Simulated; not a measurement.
Input and command of a calculation (plane waves; scalar-relativistic PAW potentials unless the input names others):

```yaml
crystal:
  lattice:
    - [0.0, 3.3186538815, 3.3186538815]
    - [3.3186538815, 0.0, 3.3186538815]
    - [3.3186538815, 3.3186538815, 0.0]
  atoms:
    - { symbol: In, position: [0.0, 0.0, 0.0] }
    - { symbol: Sb, position: [0.25, 0.25, 0.25] }
basis:
  ecutwfc: 420
  ecutrho_ratio: 2
kpoints:
  mp_grid: { grid: [12, 12, 12] }
hamiltonian:
  xc: pbe
scf:
  occupations: { method: gaussian, width: 0.1 }
  max_iter: 50
output:
  forces: true
  eigenvalues: true
  stress: true
```

```bash
dft run input.yaml --threads 2 --pin off --max-ram 5120MiB --backend cpu --events-out ev --progress --plain --runs-dir out
```

Abridged log:
```
Warning: basis.ecutrho_ratio = 2 (ecutrho = 840 eV) is below the records' recommended 1680 eV
Basis set: ecut = 420 eV, 1459 PW (Γ), exchange–correlation on 60×60×60 points (8 copies of the dense FFT grid, shifted against one another)
Bands: 18, of which v1, the nominal top of the filled ones, is band 14 counted from 1 (13 counted from 0)
Symmetry: 24 space group operations
k-points: 72 of 1728 (time reversal used)
SCF iter   1: F=—  HF=-12082.591243 eV  |F-HF|=—  |Δ(HF+E_count)|=         —  Δρ=1.66e-3  dr2=4.94e-3  ethr=1.77e-3  ⟨swp⟩=6.0  Hψ=6709  notcnv=0
SCF iter   2: F=—  HF=-12082.588637 eV  |F-HF|=—  |Δ(HF+E_count)|=   2.61e-3  Δρ=8.01e-4  dr2=5.70e-4  ethr=1.76e-5  ⟨swp⟩=2.0  Hψ=2544  notcnv=0
SCF iter   3: F=—  HF=-12082.588683 eV  |F-HF|=—  |Δ(HF+E_count)|=   4.65e-5  Δρ=2.35e-4  dr2=6.13e-5  ethr=2.03e-6  ⟨swp⟩=2.0  Hψ=1939  notcnv=0
SCF iter   4: F=—  HF=-12082.588772 eV  |F-HF|=—  |Δ(HF+E_count)|=   8.92e-5  Δρ=8.84e-5  dr2=6.74e-6  ethr=2.19e-7  ⟨swp⟩=2.0  Hψ=1585  notcnv=0
SCF iter   5: F=—  HF=-12082.588791 eV  |F-HF|=—  |Δ(HF+E_count)|=   1.91e-5  Δρ=2.27e-5  dr2=2.63e-7  ethr=2.41e-8  ⟨swp⟩=2.0  Hψ=1945  notcnv=0
SCF iter   6: F=-12082.588791 eV  HF=-12082.588791 eV  |F-HF|=2.07e-9  |Δ(HF+E_count)|=   7.94e-8  Δρ=8.31e-6  dr2=3.40e-8  ethr=3.57e-10  ⟨swp⟩=7.0  Hψ=6216  notcnv=0
SCF 1 converged in 6 iterations: F = -12082.588791 eV  dr2 = 3.40e-8
SCF converged after 6 iterations
Free energy (F): -12082.588791 eV
Harris-Foulkes:  -12082.588791 eV  (|F-HF|=2.07e-9)
Internal energy: -12082.588637 eV  (E = F + TS)
E sigma→0 (E₀):  -12082.588714 eV
Entropy (-TS):   -0.000155 eV (-0.077 meV/atom)
Fermi energy:    6.556240 eV
--- Forces (eV/Å), atoms counted from 1 ---
  atom   1  In     0.00000000     0.00000000     0.00000000
  atom   2  Sb     0.00000000     0.00000000     0.00000000
--- Stress (GPa, compression-positive) ---
       -0.002488       0.000000       0.000000
        0.000000      -0.002488       0.000000
        0.000000       0.000000      -0.002488
  P = ⅓ Tr σ = -0.0025 GPa (-0.025 kbar)
settings of this run that can trade accuracy for cost: basis.ecutrho_ratio < 4. Do not mix this run's numbers with those of runs without the same settings; the input reference describes each key
```

One setting here is unusual or wrong in general: a density cutoff too low for products of the waves, which reach up to 4 times the waves' cutoff (basis.ecutrho_ratio: not typed → 2). For this cell it did little harm to the result: the run converged in 6 SCF iterations with an energy at zero smearing 0.40 meV/atom below the reference's, pressure 0.00 GPa, largest force 0.000 eV/Å, no gap on the mesh. A reference run on usual settings, whose relaxation ended at this geometry, converged, and the end of its own relaxation has pressure -0.04 GPa, largest force 0.000 eV/Å, no gap on the mesh.

It took 2.7 s on 2 threads of Intel(R) Xeon(R) Platinum 8488C (Sapphire Rapids) (shared host), peak memory 0.47 GiB.